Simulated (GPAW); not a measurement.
Here is a GPAW 26.7.0 calculation.

File run.py:

```python
from ase.calculators.mixing import SumCalculator
from ase.io import read, write
from ase.optimize import BFGSLineSearch
from ase.units import Bohr
from dftd4.ase import DFTD4
from gpaw import GPAW, PW
from gpaw.elf import elf_from_dft_calculation

atoms = read('POSCAR')

calc = GPAW(mode=PW(800),
            xc='PBE',
            kpts={'size': (11, 11, 11), 'gamma': True},
            occupations={'name': 'fermi-dirac', 'width': 0.05},
            nbands=11,
            convergence={'density': 1e-05, 'energy': 1e-05},
            maxiter=150,
            txt='gpaw.txt')
atoms.calc = SumCalculator([calc, DFTD4(method='pbe')])
opt = BFGSLineSearch(atoms, trajectory='relax.traj', logfile='-')
done = opt.run(fmax=0.02, steps=60)
calc.write('gs.gpw')
write('result.traj', atoms)
print('Converged:', done)
print('Cell:', atoms.cell.cellpar().round(4))
print('Volume:', round(atoms.get_volume(), 4))
print(atoms.get_scaled_positions().round(5))

# fields on the real-space grid
write('density.cube', atoms, data=calc.get_pseudo_density() * Bohr**3)
write('potential.cube', atoms, data=calc.get_electrostatic_potential())
write('elf.cube', atoms, data=elf_from_dft_calculation(calc).data)
```

POSCAR

```
C
1.0
    0.0000000000      1.7834000000      1.7834000000
    1.7834000000      0.0000000000      1.7834000000
    1.7834000000      1.7834000000      0.0000000000
C
2
Direct
    0.4924823900      0.3883829500      0.4666611300
    0.7575176100      0.8616170500      0.7833388700
```

Potentials or basis: GPAW PAW data sets (gpaw-data 1.2.1), pw.

Command:

```console
$ OMP_NUM_THREADS=1 python run.py
```

(1) Predict the band gap on the k mesh.

(2) Predict the dispersion energy per atom.

(3) What does it give for the energy gained by relaxing?

Answers

(1) 4.13 eV, indirect (least direct gap 5.60 eV).

(2) -0.213 eV.

(3) 1906.2 meV/atom.

Caveat: the real-space grid changes only in steps as the cell moves; an odd mesh through Γ misses points on the zone boundary, where band edges often lie.

Timing: the PBE+D4 relaxation behind this (2 atoms in its input) took 12 min of wall time on one thread of AMD EPYC 9R14 (Zen 4). The host was shared, so the time is rough.
